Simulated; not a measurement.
**K2BiI5O15: a single-point run**

The task is a single point on K2BiI5O15 that gives the gradients at the nuclei.

Method: DFT, PBE, plane-wave PAW, default files, scalar-relativistic.

**1. Starting point**

It takes space group Aem2 (No. 39, orthorhombic). The conventional cell has a = 8.211 Å, b = 23.207 Å, c = 8.198 Å, α = 90.00°, β = 90.00°, γ = 90.00°. Around K (site symmetry 2) lie 8 O at 2.73 to 3.13 Å. Around K (site symmetry m) lie 8 O at 2.84 to 3.11 Å. Bi (site symmetry 2) is surrounded by 8 O at 2.35 to 2.55 Å. I (site symmetry 1) has 3 O at 1.80 to 1.86 Å as nearest neighbours. I (site symmetry 1) has 3 O at 1.80 to 1.82 Å as nearest neighbours. I (site symmetry m) has 3 O at 1.79 to 1.82 Å as nearest neighbours. O (site symmetry 1) is surrounded by 1 I at 1.80 Å. O (site symmetry 1) has 1 I at 1.86 Å and 2 Bi at 2.40 to 2.55 Å as nearest neighbours. Only part of the 14 independent sites is listed.

Structure file:

```
CELL_PARAMETERS angstrom
8.21150 0.00000 0.00000
0.00000 11.60360 4.09885
0.00000 -11.60360 4.09885
ATOMIC_POSITIONS crystal
K 0.00000 0.24490 0.24490
K 0.00000 0.74490 0.74490
K 0.51320 0.48260 0.98260
K 0.48680 0.98260 0.48260
Bi 0.50000 0.32091 0.32091
Bi 0.50000 0.82091 0.82091
I 0.26495 0.58437 0.37411
I 0.73505 0.37411 0.58437
I 0.73505 0.08437 0.87411
I 0.26495 0.87411 0.08437
I 0.75554 0.60101 0.32934
I 0.24446 0.32934 0.60101
I 0.24446 0.10101 0.82934
I 0.75554 0.82934 0.10101
I 0.05262 0.52086 0.02086
I 0.94738 0.02086 0.52086
O 0.06160 0.57930 0.42410
O 0.93840 0.42410 0.57930
O 0.93840 0.07930 0.92410
O 0.06160 0.92410 0.07930
O 0.38030 0.60196 0.51784
O 0.61970 0.51784 0.60196
O 0.61970 0.10196 0.01784
O 0.38030 0.01784 0.10196
O 0.30470 0.35166 0.19114
O 0.69530 0.19114 0.35166
O 0.69530 0.85166 0.69114
O 0.30470 0.69114 0.85166
O 0.71200 0.45790 0.33210
O 0.28800 0.33210 0.45790
O 0.28800 0.95790 0.83210
O 0.71200 0.83210 0.95790
O 0.55390 0.65620 0.32440
O 0.44610 0.32440 0.65620
O 0.44610 0.15620 0.82440
O 0.55390 0.82440 0.15620
O 0.80180 0.43630 0.10210
O 0.19820 0.10210 0.43630
O 0.19820 0.93630 0.60210
O 0.80180 0.60210 0.93630
O 0.18550 0.52190 0.13710
O 0.81450 0.13710 0.52190
O 0.81450 0.02190 0.63710
O 0.18550 0.63710 0.02190
O 0.10500 0.30570 0.80570
O 0.89500 0.80570 0.30570
```

**2. The run**

File input.yaml:

```yaml
crystal:
  lattice:
    - [8.2115, 0.0, 0.0]
    - [0.0, 11.6036, 4.09885]
    - [0.0, -11.6036, 4.09885]
  atoms:
    - { symbol: K, position: [0.0, 0.2449, 0.2449] }
    - { symbol: K, position: [0.0, 0.7449, 0.7449] }
    - { symbol: K, position: [0.5132, 0.4826, 0.9826] }
    - { symbol: K, position: [0.4868, 0.9826, 0.4826] }
    - { symbol: Bi, position: [0.5, 0.32091, 0.32091] }
    - { symbol: Bi, position: [0.5, 0.82091, 0.82091] }
    - { symbol: I, position: [0.26495, 0.584373, 0.374107] }
    - { symbol: I, position: [0.73505, 0.374107, 0.584373] }
    - { symbol: I, position: [0.73505, 0.084373, 0.874107] }
    - { symbol: I, position: [0.26495, 0.874107, 0.084373] }
    - { symbol: I, position: [0.75554, 0.601015, 0.329345] }
    - { symbol: I, position: [0.24446, 0.329345, 0.601015] }
    - { symbol: I, position: [0.24446, 0.101015, 0.829345] }
    - { symbol: I, position: [0.75554, 0.829345, 0.101015] }
    - { symbol: I, position: [0.05262, 0.52086, 0.02086] }
    - { symbol: I, position: [0.94738, 0.02086, 0.52086] }
    - { symbol: O, position: [0.0616, 0.5793, 0.4241] }
    - { symbol: O, position: [0.9384, 0.4241, 0.5793] }
    - { symbol: O, position: [0.9384, 0.0793, 0.9241] }
    - { symbol: O, position: [0.0616, 0.9241, 0.0793] }
    - { symbol: O, position: [0.3803, 0.60196, 0.51784] }
    - { symbol: O, position: [0.6197, 0.51784, 0.60196] }
    - { symbol: O, position: [0.6197, 0.10196, 0.01784] }
    - { symbol: O, position: [0.3803, 0.01784, 0.10196] }
    - { symbol: O, position: [0.3047, 0.35166, 0.19114] }
    - { symbol: O, position: [0.6953, 0.19114, 0.35166] }
    - { symbol: O, position: [0.6953, 0.85166, 0.69114] }
    - { symbol: O, position: [0.3047, 0.69114, 0.85166] }
    - { symbol: O, position: [0.712, 0.4579, 0.3321] }
    - { symbol: O, position: [0.288, 0.3321, 0.4579] }
    - { symbol: O, position: [0.288, 0.9579, 0.8321] }
    - { symbol: O, position: [0.712, 0.8321, 0.9579] }
    - { symbol: O, position: [0.5539, 0.6562, 0.3244] }
    - { symbol: O, position: [0.4461, 0.3244, 0.6562] }
    - { symbol: O, position: [0.4461, 0.1562, 0.8244] }
    - { symbol: O, position: [0.5539, 0.8244, 0.1562] }
    - { symbol: O, position: [0.8018, 0.4363, 0.1021] }
    - { symbol: O, position: [0.1982, 0.1021, 0.4363] }
    - { symbol: O, position: [0.1982, 0.9363, 0.6021] }
    - { symbol: O, position: [0.8018, 0.6021, 0.9363] }
    - { symbol: O, position: [0.1855, 0.5219, 0.1371] }
    - { symbol: O, position: [0.8145, 0.1371, 0.5219] }
    - { symbol: O, position: [0.8145, 0.0219, 0.6371] }
    - { symbol: O, position: [0.1855, 0.6371, 0.0219] }
    - { symbol: O, position: [0.105, 0.3057, 0.8057] }
    - { symbol: O, position: [0.895, 0.8057, 0.3057] }
kpoints:
  mp_grid: { grid: [3, 3, 3] }
scf:
  occupations: { method: fermi_dirac, width: 0.02 }
  convergence: { dr2_threshold: 1.0e-16 }
  max_iter: 80
hamiltonian:
  xc: pbe
  pseudopotentials: { kind: paw }
output:
  forces: true
  stress: true
  populations: true
  efg:
    quadrupole_moments_barn: { K: 0.0603, Bi: -0.516, I: -0.68822, O: -0.02558 }
    contact_densities: true
```

The run is started by

```bash
$ dft run input.yaml --threads 4 --pin off --max-ram 8192MiB --backend cpu --events-out ev --progress --plain --runs-dir out
```

What happens when this is run?

The run converged and reported no error, with warnings (gradients without spin orbit). It gives a largest force of 2.1 eV/Å, which is large; a structure far from rest gives such values too, whatever the setting.

The suspect setting: scf.convergence.dr2_threshold is 1.0e-16. What could go wrong: threshold needlessly tight. Once met, so tight a threshold does no harm; it costs cycles.

Run again and compare: delete scf.convergence.dr2_threshold (the default then holds).

Timing: of two timed runs behind this (inputs of 46 atoms), the shorter needed 2.2 min of wall time and the longer 3.1 min, on 4 threads of Arm Neoverse V2. The hosts were shared, so the times are rough. The program was a development build.
